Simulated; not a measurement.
**Cu3Au: stiffness from a series of strains**

```
CELL_PARAMETERS angstrom
3.74000 0.00000 0.00000
0.00000 3.74000 0.00000
0.00000 0.00000 3.74000
ATOMIC_POSITIONS crystal
Cu 0.00000 0.50000 0.50000
Cu 0.50000 0.00000 0.50000
Cu 0.50000 0.50000 0.00000
Au 0.00000 0.00000 0.00000
```

Atoms are numbered in the order listed.

The cell comes from COD entry 9013496, which wasn't checked; take it as a given geometry.

Spin–orbit coupling is left out, though it moves levels of the heavy atoms by tenths of an eV or more.

Theory: DFT, LDA, all-electron LAPW, scalar-relativistic.

The runs use a Γ-centred 9×9×9 k mesh, Fermi–Dirac smearing of 0.08 eV, basis error target 1 meV/atom, no spin polarisation.

The strain is applied along the Cartesian axes of the cell as listed (the other components stay zero). Fractional coordinates are held (clamped ions).

σ is the change of stress from the unstrained cell, whose pressure is -9.12 GPa (positive in compression); in σ tension is positive, so slopes are stress–strain coefficients at that pressure. In a metal the k mesh adds noise.

Only quantities that a quadratic follows smoothly over the whole series are listed; rougher ones are left out.

```
εxx = εyy  σzz (GPa)  σxx (GPa)
  -0.0200      -5.29      -7.01
  -0.0100      -2.48      -3.30
   0.0000       0.00       0.00
   0.0200       4.21       5.40
```

Fit the series and read off the stiffness at zero strain.

Least-squares fits y = p0 + p1 x + p2 x² to the rows give σzz (GPa): p1 = 237, p2 = -1400; σxx (GPa): p1 = 310, p2 = -2000. So 2 C12 = 237 GPa and C11 + C12 = 310 GPa.

One run, at εxx = εyy = 0.0100, is withheld. Predict its row.

The fits give 2.25, 2.90; the run gave 2.21, 2.89.

Run times: 5 timed runs behind this (inputs of 4 atoms) needed 56 to 97 s of wall time each (median 57 s), on one thread of Arm Neoverse V2 or Intel Xeon 6975P-C (Granite Rapids). Launch command: `dft run input.yaml --threads 1 --pin off --max-ram 4096MiB --backend cpu --events-out ev --progress --plain --runs-dir out`. The hosts were shared, and the program was a development build.
